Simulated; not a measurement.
# HfTe2: lattice vibrations and screening, part 3 of 4

The task, for HfTe2: relax the cell, relax to small forces and stress, compute the phonons at Γ and, if it has a gap, its response to an electric field and read the electric field gradients at the nuclei.

DFT PBEsol, scalar-relativistic, plane waves, PAW. The steps go on from the part before.

## 4. A run with other settings

input.yaml reads:

```yaml
crystal:
  lattice:
    - [3.8758682238, 0.0, 0.0]
    - [-1.9379341119, 3.3566003435, 0.0]
    - [0.0, 0.0, 6.6202228206]
  Atoms:
    - { symbol: Hf, position: [0.0, 0.0, 0.0] }
    - { symbol: Te, position: [0.3333333333, 0.6666666667, 0.2693532742] }
    - { symbol: Te, position: [0.6666666667, 0.3333333333, 0.7306467258] }
basis:
  ecutwfc: 420
kpoints:
  mp_grid: { grid: [12, 12, 6] }
hamiltonian:
  xc: pbesol
scf:
  occupations: { method: gaussian, width: 0.1 }
  max_iter: 75
output:
  forces: true
  eigenvalues: true
  stress: true
```

On the command line:

```
> dft run input.yaml --threads 1 --pin off --max-ram 4096MiB --backend cpu --events-out ev --progress --plain --runs-dir out
```

Log:

```text
Error: YAML parse error: error: line 6 column 3: unknown field `Atoms`, expected one of checkpoint, saddle_side, structure_sha256, lattice, periodic, space_group, setting, atoms, reduce_to_primitive, conventional_axes, supercell, defects, symmetry, host
 --> <input>:6:3
  |
4 |     - [-1.9379341119, 3.3566003435, 0.0]
5 |     - [0.0, 0.0, 6.6202228206]
6 |   Atoms:
  |   ^ unknown field `Atoms`, expected one of checkpoint, saddle_side, structure_sha256, lattice, periodic, space_group, setting, atoms, reduce_to_primitive, conventional_axes, supercell, defects, symmetry, host
7 |     - { symbol: Hf, position: [0.0, 0.0, 0.0] }
8 |     - { symbol: Te, position: [0.3333333333, 0.6666666667, 0.269353…
  |
```

Run time: 0.02 s. Hardware: 1 thread of Arm Neoverse V2, shared host; peak memory 0.019 GiB.

## 5. What went wrong

Nothing was computed: the input was turned down at the start. It says: «line 6 column 3: unknown field `Atoms`, expected one of checkpoint, saddle_side, structure_sha256, lattice, periodic, ...»

One keyword is written wrongly, so the input can't be read.

Remedy: write the keyword in its listed form.

## 6. Second relaxation

input.yaml reads:

```yaml
crystal:
  lattice:
    - [3.8758682238, 0.0, 0.0]
    - [-1.9379341119, 3.3566003435, 0.0]
    - [0.0, 0.0, 6.6202228206]
  atoms:
    - { symbol: Hf, position: [0.0, 0.0, 0.0] }
    - { symbol: Te, position: [0.3333333333, 0.6666666667, 0.2693532742] }
    - { symbol: Te, position: [0.6666666667, 0.3333333333, 0.7306467258] }
basis:
  ecutwfc: 420
kpoints:
  mp_grid: { grid: [12, 12, 6] }
hamiltonian:
  xc: pbesol
scf:
  occupations: { method: gaussian, width: 0.1 }
output:
  forces: true
  stress: true
  eigenvalues: true
  write_density: true
  write_potential: true
  elf: true
  volumetric_format: npy
relax:
  adjacent_minimum: "off"
  f_tol: 0.005
  max_steps: 80
  cell: { stress_tol: 0.05 }
```

On the command line:

```
> dft run input.yaml --threads 1 --pin off --max-ram 4096MiB --backend cpu --events-out ev --progress --plain --runs-dir out
```

Log, cut to the lines that bear on the results:

```text
Warning: RAYON_NUM_THREADS=1 ignored (pool sized by the plan → 1); use --threads N
[...]
[... 4 set-up lines as earlier in the session ...]
[...]
Crystal: 3 atoms, lattice volume = 86.127 Å³
[...]
  F+E_penalty+E_count = -29403.49198511 eV   max|allowed force component| = 8.939e-4 eV/Å   (the final SCF, on the basis selected at the relaxed cell)
  cell:  # Å, volume = 86.1274 Å³
    - [3.875868223781715, 0.0, 0.0]
    - [-1.9379341118908575, 3.356600343515835, 0.0]
    - [0.0, 0.0, 6.6202228206]
  atoms:
    - { symbol: Hf, position: [0.0, 0.0, 0.0] }
    - { symbol: Te, position: [0.3333333333333333, 0.6666666666666666, 0.2693532742] }
    - { symbol: Te, position: [0.6666666666666666, 0.3333333333333333, 0.7306467258] }
```

Run time: 33 s. Hardware: 1 thread of Arm Neoverse V2, shared host; peak memory 0.52 GiB.

Relaxation path:

```csv
step,energy from step 1 (eV/cell),largest force component (eV/Å),pressure (GPa),volume (Å³)
1,0.0000,0.0009,-0.01,86.13
2,0.0000,0.0009,-0.01,86.13
```

Step 1 is the start. Step 2 repeats the geometry before it on a plane-wave basis chosen anew for that cell, so its energy need not be comparable with the rows above.

|  | before | after | change |
| --- | --- | --- | --- |
| a (Å) | 3.876 | 3.876 | 0.0 % |
| b (Å) | 3.876 | 3.876 | 0.0 % |
| c (Å) | 6.620 | 6.620 | 0.0 % |
| volume (Å³/atom) | 28.71 | 28.71 | 0.0 % |
| shortest distance (Å) | 2.861 | 2.861 | 0.0 % |
| space group (0.01 Å) | P-3m1 | P-3m1 | same |

The run keeps the 12 symmetry operations of the start, so it could not have lowered the symmetry.

Density in a lattice plane of the grid's cell (edges 3.88 and 6.62 Å, at 0.000 of the third edge), which holds Hf.

Ten even steps from ' ' (0.01 e/Å³) to '@' (35.47 e/Å³):
```
**==..                  ..==
....                      ..
                            
                            
                            
                            
                            
                            
                            
                            
                            
                            
                            
                            
                            
                            
                            
....                      ..
**==..                  ..==
@@##::                  ::##
```
Columns run along the first of these edges and rows up along the second, over one cell in 14 and 20 even steps from the bottom left corner. Atoms in the plane (fractional): Hf at (0.00, 0.00).

ELF in the same plane.

Ten even steps from ' ' (0.01) to '@' (0.84):
```
@@@@@@++....--==--....++@@@@
%%##++::::==******==::::++##
::::..::==##########==::..::
  ..::==##############==::..
....--++####******####++--..
....--++######**######++--..
  ..::==**##########**==::..
    ..::==++******++==::..  
        ..::------::..      
          ..........        
        ..::------::..      
    ..::==++******++==::..  
  ..::==**##########**==::..
....--++######**######++--..
....--++####******####++--..
  ..::==##############==::..
::::..::==##########==::..::
%%##++::::==******==::::++##
@@@@@@++....--==--....++@@@@
@@@@@@**....::--::....**@@@@
```
Columns run along the first of these edges and rows up along the second, over one cell in 14 and 20 even steps from the bottom left corner. Atoms in the plane (fractional): Hf at (0.00, 0.00).

Both are smooth fields of the valence electrons: close to the nuclei they are not physical.

The highest ELF values outside the cores: 0.73 beside Te, off the lines to its neighbours, 1.3 Å from Te; 0.70 on the Te–Hf line, 1.3 Å from Te.

## 7. Tight relaxation for the response runs, with the smearing for a metal

Response runs need a geometry at rest under their own mesh and occupations; hence this stricter relaxation.

Changes to input.yaml since step 6:

```diff
@@ -16,3 +16,3 @@
 scf:
-  occupations: { method: gaussian, width: 0.1 }
+  occupations: { method: fermi_dirac, width: 0.15 }
 output:
@@ -21,10 +21,6 @@
   eigenvalues: true
-  write_density: true
-  write_potential: true
-  elf: true
-  volumetric_format: npy
 relax:
   adjacent_minimum: "off"
-  f_tol: 0.005
-  max_steps: 80
-  cell: { stress_tol: 0.05 }
+  f_tol: 0.001
+  max_steps: 60
+  cell: { stress_tol: 0.01 }
```

On the command line:

```
> dft run input.yaml --threads 1 --pin off --max-ram 4096MiB --backend cpu --events-out ev --progress --plain --runs-dir out
```

Log:

```text
Warning: RAYON_NUM_THREADS=1 ignored (pool sized by the plan → 1); use --threads N
band count auto-derived: 36 (N_el = 58.0; filled up to band 29; 35 by the electrons, moments and atoms)
[... 7 set-up lines as earlier in the session ...]
Crystal: 3 atoms, lattice volume = 86.127 Å³
Basis set: ecut = 420 eV, 1691 PW (Γ), exchange–correlation on 54×54×90 points (8 copies of the dense FFT grid, shifted against one another)
Bands: 36, of which v1, the nominal top of the filled ones, is band 29 counted from 1 (28 counted from 0)
[... 1 set-up line as earlier in the session ...]
Space group: P-3m1 (ITA 164), of the structure as read, at distance tolerance 4.4e-5 Å
k-points: 100 of 864
[... 10 set-up lines as earlier in the session ...]
SCF iter   1: F=—  HF=-29403.524422 eV  |F-HF|=—  |Δ(HF+E_count)|=         —  Δρ=3.08e-3  dr2=1.35e-2  ethr=1.77e-3  ⟨swp⟩=6.0  Hψ=13967  notcnv=0
preconditioner: auto → LDOS  [metal: Δε(μ)=0.026 eV  Ē_g=11.949 eV  σ=0.150 eV  W_gap=0.04  n_scr=22 (ndim 8)  ℏωp=21.9 eV  f_vac=0.030  D(μ)=0.86/eV (n_scr^D=2)  β→1.0]
SCF iter   2: F=—  HF=-29403.522819 eV  |F-HF|=—  |Δ(HF+E_count)|=   1.60e-3  Δρ=1.71e-3  dr2=5.01e-3  ethr=2.33e-5  ⟨swp⟩=2.0  Hψ=7209  notcnv=0
SCF iter   3: F=—  HF=-29403.520841 eV  |F-HF|=—  |Δ(HF+E_count)|=   1.98e-3  Δρ=3.45e-4  dr2=2.48e-4  ethr=8.63e-6  ⟨swp⟩=2.0  Hψ=6407  notcnv=0
SCF iter   4: F=—  HF=-29403.520812 eV  |F-HF|=—  |Δ(HF+E_count)|=   2.95e-5  Δρ=1.01e-4  dr2=2.56e-5  ethr=4.27e-7  ⟨swp⟩=2.4  Hψ=5294  notcnv=0
SCF iter   5: F=—  HF=-29403.520802 eV  |F-HF|=—  |Δ(HF+E_count)|=   1.00e-5  Δρ=2.30e-5  dr2=4.00e-7  ethr=4.41e-8  ⟨swp⟩=2.0  Hψ=6406  notcnv=0
SCF iter   6: F=-29403.520802 eV  HF=-29403.520802 eV  |F-HF|=1.82e-10  |Δ(HF+E_count)|=   6.54e-8  Δρ=5.68e-6  dr2=1.57e-8  ethr=1.72e-10  ⟨swp⟩=6.3  Hψ=15963  notcnv=0
SCF 1 converged in 6 iterations: F = -29403.520802 eV  dr2 = 1.57e-8
relax step   1: F+E_penalty+E_count = -29403.52080183 eV  Δ(F+E_penalty+E_count) = +0.000e0 eV  max|allowed force component| = 7.823e-3 eV/Å  Δτ_max = 0.0000 Å  P = -0.009 GPa  Ω = 86.127 Å³  (6 SCF iters, dr2 threshold 1.00e-7 eV, accepted)
Crystal: 3 atoms, lattice volume = 85.921 Å³
Basis set: ecut = 420 eV, 1679 PW (Γ), exchange–correlation on 54×54×90 points (8 copies of the dense FFT grid, shifted against one another)
[... 2 set-up lines as earlier in the session ...]
iter 1 solved again at ethr=1.72e-6 eV; its pass at ethr=3.10e-3 eV (dr2=9.96e-4 eV) is discarded
SCF iter   1: F=—  HF=-29403.521008 eV  |F-HF|=—  |Δ(HF+E_count)|=         —  Δρ=5.07e-4  dr2=1.07e-3  ethr=1.72e-6  ⟨swp⟩=2.2  Hψ=16034  notcnv=0
preconditioner: auto → LDOS  [metal: Δε(μ)=0.026 eV  Ē_g=11.962 eV  σ=0.150 eV  W_gap=0.04  n_scr=22 (ndim 8)  ℏωp=21.9 eV  f_vac=0.025  D(μ)=0.85/eV (n_scr^D=2)  β→1.0]
SCF iter   2: F=—  HF=-29403.521247 eV  |F-HF|=—  |Δ(HF+E_count)|=   2.39e-4  Δρ=7.22e-4  dr2=2.42e-3  ethr=1.72e-6  ⟨swp⟩=2.1  Hψ=6519  notcnv=0  recentre
SCF iter   3: F=—  HF=-29403.520841 eV  |F-HF|=—  |Δ(HF+E_count)|=   4.06e-4  Δρ=6.30e-5  dr2=6.19e-6  ethr=1.72e-6  ⟨swp⟩=2.0  Hψ=6419  notcnv=0
SCF iter   4: F=—  HF=-29403.520837 eV  |F-HF|=—  |Δ(HF+E_count)|=   3.64e-6  Δρ=1.39e-5  dr2=1.56e-7  ethr=1.07e-8  ⟨swp⟩=2.0  Hψ=6423  notcnv=0
SCF iter   5: F=-29403.520837 eV  HF=-29403.520837 eV  |F-HF|=7.12e-9  |Δ(HF+E_count)|=   6.26e-8  Δρ=2.52e-6  dr2=3.62e-9  ethr=2.85e-11  ⟨swp⟩=7.2  Hψ=16929  notcnv=0
SCF 2 converged in 5 iterations: F = -29403.520837 eV  dr2 = 3.62e-9
relax step   2: F+E_penalty+E_count = -29403.52083736 eV  Δ(F+E_penalty+E_count) = -3.552e-5 eV  max|allowed force component| = 2.137e-2 eV/Å  Δτ_max = 0.0043 Å  P = -0.028 GPa  Ω = 85.921 Å³  energy of the carried Pulay correction = +4.346e-5 eV  (5 SCF iters, dr2 threshold 1.65e-8 eV, rejected (line search))
Crystal: 3 atoms, lattice volume = 86.077 Å³
iter 1 solved again at ethr=8.67e-7 eV; its pass at ethr=3.10e-3 eV (dr2=5.03e-4 eV) is discarded
SCF iter   1: F=—  HF=-29403.520962 eV  |F-HF|=—  |Δ(HF+E_count)|=         —  Δρ=3.69e-4  dr2=5.34e-4  ethr=8.67e-7  ⟨swp⟩=2.0  Hψ=14899  notcnv=0
preconditioner: auto → LDOS  [metal: Δε(μ)=0.025 eV  Ē_g=11.958 eV  σ=0.150 eV  W_gap=0.04  n_scr=22 (ndim 8)  ℏωp=21.9 eV  f_vac=0.026  D(μ)=0.84/eV (n_scr^D=2)  β→1.0]
SCF iter   2: F=—  HF=-29403.521097 eV  |F-HF|=—  |Δ(HF+E_count)|=   1.35e-4  Δρ=5.36e-4  dr2=1.28e-3  ethr=8.67e-7  ⟨swp⟩=2.1  Hψ=6516  notcnv=0  recentre
SCF iter   3: F=—  HF=-29403.520878 eV  |F-HF|=—  |Δ(HF+E_count)|=   2.20e-4  Δρ=4.39e-5  dr2=2.92e-6  ethr=8.67e-7  ⟨swp⟩=2.0  Hψ=6419  notcnv=0
SCF iter   4: F=—  HF=-29403.520869 eV  |F-HF|=—  |Δ(HF+E_count)|=   8.51e-6  Δρ=7.12e-6  dr2=4.00e-8  ethr=5.03e-9  ⟨swp⟩=2.0  Hψ=5643  notcnv=0
SCF iter   5: F=—  HF=-29403.520869 eV  |F-HF|=—  |Δ(HF+E_count)|=   1.53e-8  Δρ=1.88e-6  dr2=2.43e-9  ethr=6.89e-11  ⟨swp⟩=2.0  Hψ=6564  notcnv=0
SCF iter   6: F=—  HF=-29403.520869 eV  |F-HF|=—  |Δ(HF+E_count)|=   2.09e-9  Δρ=6.61e-7  dr2=2.84e-10  ethr=4.19e-12  ⟨swp⟩=2.3  Hψ=6626  notcnv=0
SCF iter   7: F=—  HF=-29403.520869 eV  |F-HF|=—  |Δ(HF+E_count)|=  2.18e-11  Δρ=2.21e-7  dr2=1.93e-11  ethr=1.00e-12  ⟨swp⟩=2.7  Hψ=6482  notcnv=0
SCF iter   8: F=-29403.520869 eV  HF=-29403.520869 eV  |F-HF|=3.64e-12  |Δ(HF+E_count)|=  1.09e-11  Δρ=4.26e-8  dr2=6.90e-13  ethr=1.00e-12  ⟨swp⟩=5.0  Hψ=15823  notcnv=0
SCF 3 converged in 8 iterations: F = -29403.520869 eV  dr2 = 6.90e-13
relax step   3: F+E_penalty+E_count = -29403.52086915 eV  Δ(F+E_penalty+E_count) = -6.731e-5 eV  max|allowed force component| = 6.408e-4 eV/Å  Δτ_max = 0.0007 Å  P = -0.006 GPa  Ω = 86.077 Å³  energy of the carried Pulay correction = +1.067e-5 eV  (8 SCF iters, accepted)
Crystal: 3 atoms, lattice volume = 86.082 Å³
iter 1 solved again at ethr=1.00e-8 eV; its pass at ethr=3.10e-3 eV (dr2=5.81e-6 eV) is discarded
SCF iter   1: F=—  HF=-29403.520882 eV  |F-HF|=—  |Δ(HF+E_count)|=         —  Δρ=6.74e-5  dr2=4.77e-6  ethr=1.00e-8  ⟨swp⟩=3.0  Hψ=16738  notcnv=0
preconditioner: auto → LDOS  [metal: Δε(μ)=0.026 eV  Ē_g=11.959 eV  σ=0.150 eV  W_gap=0.04  n_scr=22 (ndim 8)  ℏωp=21.9 eV  f_vac=0.026  D(μ)=0.85/eV (n_scr^D=2)  β→1.0]
SCF iter   2: F=—  HF=-29403.520877 eV  |F-HF|=—  |Δ(HF+E_count)|=   5.49e-6  Δρ=3.90e-5  dr2=2.70e-6  ethr=8.22e-9  ⟨swp⟩=2.0  Hψ=6473  notcnv=0
SCF iter   3: F=—  HF=-29403.520876 eV  |F-HF|=—  |Δ(HF+E_count)|=   6.64e-7  Δρ=6.63e-6  dr2=9.20e-8  ethr=4.66e-9  ⟨swp⟩=3.0  Hψ=6983  notcnv=0
SCF iter   4: F=—  HF=-29403.520876 eV  |F-HF|=—  |Δ(HF+E_count)|=   1.47e-8  Δρ=2.65e-6  dr2=8.36e-9  ethr=1.59e-10  ⟨swp⟩=2.0  Hψ=5557  notcnv=0
SCF iter   5: F=-29403.520876 eV  HF=-29403.520876 eV  |F-HF|=2.55e-11  |Δ(HF+E_count)|=   4.08e-9  Δρ=5.37e-7  dr2=1.43e-10  ethr=2.61e-12  ⟨swp⟩=5.2  Hψ=13743  notcnv=0
SCF 4 converged in 5 iterations: F = -29403.520876 eV  dr2 = 1.43e-10
relax step   4: F+E_penalty+E_count = -29403.52087619 eV  Δ(F+E_penalty+E_count) = -7.047e-6 eV  max|allowed force component| = 2.300e-4 eV/Å  Δτ_max = 0.0005 Å  P = +0.001 GPa  Ω = 86.082 Å³  energy of the carried Pulay correction = +9.596e-6 eV  (5 SCF iters, dr2 threshold 1.52e-9 eV, accepted)
[... 1 set-up line as earlier in the session ...]
iter 1 solved again at ethr=3.48e-7 eV; its pass at ethr=3.10e-3 eV (dr2=2.02e-4 eV) is discarded
SCF iter   1: F=—  HF=-29403.520875 eV  |F-HF|=—  |Δ(HF+E_count)|=         —  Δρ=1.94e-6  dr2=1.52e-9  ethr=3.48e-7  ⟨swp⟩=3.6  Hψ=21912  notcnv=0
eigensolver tolerance schedule: the retry pair's looser diagonalisation over-reported the residual by 133133.52 of it (diagonalisation noise at an unbounded share of the residual, at the tolerance the schedule requests for it); recorded, not acted on — ethr = c·dr2/N_el stays at c = 1.0e-1
SCF iter   2: F=—  HF=-29403.520867 eV  |F-HF|=—  |Δ(HF+E_count)|=   8.11e-6  Δρ=1.51e-6  dr2=5.64e-9  ethr=2.62e-12  ⟨swp⟩=4.0  Hψ=10281  notcnv=0
SCF iter   3: F=—  HF=-29403.520867 eV  |F-HF|=—  |Δ(HF+E_count)|=   1.07e-9  Δρ=4.98e-7  dr2=2.76e-10  ethr=2.62e-12  ⟨swp⟩=2.0  Hψ=6494  notcnv=0
SCF iter   4: F=—  HF=-29403.520867 eV  |F-HF|=—  |Δ(HF+E_count)|=  2.91e-11  Δρ=2.34e-7  dr2=5.45e-11  ethr=1.00e-12  ⟨swp⟩=2.4  Hψ=4479  notcnv=0
SCF iter   5: F=—  HF=-29403.520867 eV  |F-HF|=—  |Δ(HF+E_count)|=  3.64e-12  Δρ=6.29e-8  dr2=2.92e-12  ethr=1.00e-12  ⟨swp⟩=1.0  Hψ=3600  notcnv=0
SCF iter   6: F=-29403.520867 eV  HF=-29403.520867 eV  |F-HF|=0.00e0  |Δ(HF+E_count)|=  1.09e-11  Δρ=1.65e-8  dr2=3.70e-13  ethr=1.00e-12  ⟨swp⟩=6.8  Hψ=16562  notcnv=0
SCF 5 converged in 6 iterations: F = -29403.520867 eV  dr2 = 3.70e-13
relax step   5: F+E_penalty+E_count = -29403.52086712 eV  Δ(F+E_penalty+E_count) = +9.075e-6 eV  max|allowed force component| = 2.331e-4 eV/Å  Δτ_max = 0.0000 Å  P = +0.001 GPa  Ω = 86.082 Å³  stress off target by 7.44e-4 GPa  SCF on the basis re-selected at this cell (its energy is not comparable with the rows above)  (6 SCF iters)
basis re-selected at this cell: Δ(F+E_penalty+E_count) = +9.075e-6 eV, ΔP = +0.000 GPa vs the last step (what re-selecting the basis moved, of the pressure what is left beyond the Pulay correction that the steps carried, after the strain that the cell walked since its last selection, with what the two solves' SCF thresholds leave and, on support functions, any second-order correction that the steps lacked; it is no measure of the basis error at this ecutwfc). This SCF's stress stands 7.44e-4 GPa from its target on what of the cell is left free (relax.cell.stress_tol is 1.00e-2 GPa) and its largest allowed force component is 2.33e-4 eV/Å (relax.f_tol is 1.00e-3 eV/Å): within both
SCF converged after 6 iterations
Free energy (F): -29403.520867 eV
Harris-Foulkes:  -29403.520867 eV  (|F-HF|=0.00e0)
Internal energy: -29403.455384 eV  (E = F + TS)
E sigma→0 (E₀):  -29403.488125 eV
Entropy (-TS):   -0.065483 eV (-21.828 meV/atom)
Fermi energy:    11.906950 eV
--- Per-component energies (eV) ---
  E_band       = -602.254405
  E_kinetic    = 784.768283
  E_local      = -9562.298628  (includes V_loc(G=0)·N_el)
  E_nonlocal   = -1854.003045
  E_hartree    = 4921.434381
  E_xc         = -544.540748
  E_vxc        = -474.553259  (∫ρ·V_xc dr)
  E_paw        = -15976.122280  (= ΣΔE_a)
  E_vpaw       = 660.963887  (= ΣTr[D̂ρ^β])
  E_aug_tail   = -0.000413  (compensation charges beyond the density's cutoff)
  E_ewald      = -7174.693655
  E_core_change = 2.000722  (= ΣΔE_core)
  E_smearing   = -0.065483  (= −TS)
  E_closure    = 0.000000  (closes the sum)
  Σ components = -29403.520867   (vs F -29403.520867, Δ=0.00e0)
--- Forces (eV/Å), atoms counted from 1 ---
  atom   1  Hf     0.00000000     0.00000000     0.00000000
  atom   2  Te     0.00000000     0.00000000     0.00023306
  atom   3  Te    -0.00000000     0.00000000    -0.00023306
  max |Σ_I F_I| component: 1.16e-18 eV/Å
--- Stress (GPa, compression-positive) ---
        0.000605      -0.000000       0.000000
       -0.000000       0.000605      -0.000000
        0.000000      -0.000000       0.000744
  P = ⅓ Tr σ = 0.0007 GPa (0.007 kbar)
--- Band table (eV; the first three rows and the last of 100) ---
  k-point 0: bands = ["-50.6985", "-24.4951", "-24.4951", "-24.4944", "-24.4944", "-24.4770", "-24.4770", "-24.4765", "-24.4765", "-24.4753", "-24.4737", "-19.3381", "-19.3239", "-19.3239", "-0.7057", "-0.6778", "-0.6770", "-0.6642", "-0.6642", "-0.6583", "-0.6583", "-0.5607", "1.0649", "6.3351", "9.9233", "9.9233", "12.1626", "12.5624", "12.5624", "12.6037", "12.9578", "12.9578", "15.8216", "15.8216", "16.3963", "16.5451"]
  k-point 1: bands = ["-50.6985", "-24.4966", "-24.4966", "-24.4929", "-24.4929", "-24.4772", "-24.4772", "-24.4763", "-24.4763", "-24.4752", "-24.4739", "-19.3382", "-19.3239", "-19.3239", "-0.7080", "-0.6792", "-0.6770", "-0.6642", "-0.6642", "-0.6583", "-0.6583", "-0.4844", "0.9177", "6.6246", "9.9447", "9.9447", "11.2478", "12.4759", "12.4759", "12.9505", "12.9505", "13.0786", "15.9771", "15.9771", "16.4769", "17.0368"]
  k-point 2: bands = ["-50.6985", "-24.4979", "-24.4979", "-24.4916", "-24.4916", "-24.4774", "-24.4774", "-24.4762", "-24.4762", "-24.4749", "-24.4741", "-19.3382", "-19.3239", "-19.3239", "-0.7101", "-0.6801", "-0.6770", "-0.6642", "-0.6642", "-0.6583", "-0.6583", "-0.2796", "0.5797", "7.3742", "9.9900", "9.9900", "9.9921", "12.3137", "12.3137", "12.9348", "12.9348", "13.3341", "16.3040", "16.3040", "16.7044", "18.0263"]
  k-point 99: bands = ["-50.6960", "-24.4996", "-24.4944", "-24.4944", "-24.4896", "-24.4758", "-24.4758", "-24.4755", "-24.4746", "-24.4702", "-24.4702", "-19.3890", "-19.3890", "-19.3063", "-0.6904", "-0.6876", "-0.6712", "-0.6712", "-0.6639", "-0.6639", "-0.6574", "1.3642", "1.3642", "7.7829", "7.8192", "7.8192", "8.7475", "9.9204", "9.9204", "13.6396", "13.6396", "13.7058", "16.6675", "16.6675", "18.1770", "18.2784"]
--- Relaxed structure (4 steps of the walk, 3 accepted, 1 SCFs on fresh bases) ---
  F+E_penalty+E_count = -29403.52086712 eV   max|allowed force component| = 2.331e-4 eV/Å   (the final SCF, on the basis selected at the relaxed cell)
  cell:  # Å, volume = 86.0817 Å³
    - [3.871867479020019, 2.7044713789697097e-33, 2.503161913953422e-19]
    - [-1.9359337395100096, 3.353135596918149, -1.251580956976711e-19]
    - [4.2755554806355753e-19, 3.8495037556698174e-34, 6.630391471668484]
  atoms:
    - { symbol: Hf, position: [-6.612497782331259e-35, 2.5102611703449007e-35, 0.0] }
    - { symbol: Te, position: [0.3333333333333333, 0.6666666666666666, 0.2693814320395217] }
    - { symbol: Te, position: [0.6666666666666666, 0.3333333333333333, 0.7306185679604784] }
```

Wall time 75 s (1 thread of Arm Neoverse V2, shared host); peak memory 0.52 GiB.

Step by step:

| step | E - E(step 1) (eV/cell) | largest force component (eV/Å) | pressure (GPa) | volume (Å³) |
| --- | --- | --- | --- | --- |
| 1 | 0.0000 | 0.0078 | -0.01 | 86.13 |
| 2 | 0.0000 | 0.0214 | -0.03 | 85.92 |
| 3 | -0.0001 | 0.0006 | -0.01 | 86.08 |
| 4 | -0.0001 | 0.0002 | 0.00 | 86.08 |
| 5 | -0.0001 | 0.0002 | 0.00 | 86.08 |

Step 1 is the start. Step 5 repeats the geometry before it on a plane-wave basis chosen anew for that cell, so its energy need not be comparable with the rows above. Step 2 was tried and not accepted.

|  | before | after | change |
| --- | --- | --- | --- |
| a (Å) | 3.876 | 3.872 | -0.1 % |
| b (Å) | 3.876 | 3.872 | -0.1 % |
| c (Å) | 6.620 | 6.630 | +0.2 % |
| volume (Å³/atom) | 28.71 | 28.69 | -0.1 % |
| shortest distance (Å) | 2.861 | 2.861 | 0.0 % |
| space group (0.01 Å) | P-3m1 | P-3m1 | same |

The run keeps the 12 symmetry operations of the start, so it could not have lowered the symmetry.

[end of part 3 of 4]
